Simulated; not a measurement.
The system is YMnO3.

```xyz
10
Lattice="3.6301 0.0000 0.0000 -1.8151 3.1438 0.0000 0.0000 0.0000 11.3535" Properties=species:S:1:pos:R:3 pbc="T T T"
Y     0.0000    0.0000    5.6768
Y     0.0000    0.0000    0.0000
Mn    1.8151    1.0479    8.5151
Mn    0.0000    2.0958    2.8384
O     1.8151    1.0479   10.3650
O     0.0000    2.0958    4.6882
O     1.8151    1.0479    6.6653
O     0.0000    2.0958    0.9885
O     0.0000    0.0000    8.5151
O     0.0000    0.0000    2.8384
```

Measurements of this composition are mostly on another form, of space group No. 185.

Base run:

* Program: an electronic-structure code
* Functional: PBEsol
* Potentials or basis: built-in PAW
* Cutoff: 420 eV (not typed: the program's choice for these potentials)
* k mesh: 8 × 8 × 3
* Occupations: fermi-dirac, width 0.05 eV
* Spin: no spin polarisation

Its results: band gap on the k mesh none (metal or under the smearing width); pressure -14.4 GPa; largest force 0.555 eV/Å.

Problem. The run is repeated on the same cell with these changes: spin from no spin polarisation to collinear spin, ferrimagnetic start. What comes out?

Solution. Band gap on the k mesh none (metal or under the smearing width); pressure -7.8 GPa; net moment 0.00 μB per cell; site moments Y -0.00; Mn +3.11, -3.11; O +0.03, -0.03, +0.06, -0.06 μB; largest force 0.665 eV/Å.

Caveats: semilocal functionals often make such compounds metallic where correlation or magnetic order opens a gap, which also shifts bond lengths; the PAW data sets come from PBE, with cores solved anew for the run's functional, which leaves a small shift of forces and pressure.

Of two timed runs behind this (PBEsol single point; inputs of 10 atoms), the shorter took 3.4 s of wall time and the longer 13 s, on 4 threads of Arm Neoverse V2. Launch command: `dft run input.yaml --threads 4 --pin off --max-ram 11264MiB --backend cpu --events-out ev --progress --plain --runs-dir out`. The hosts were shared, so the times are rough. The program was a development build.
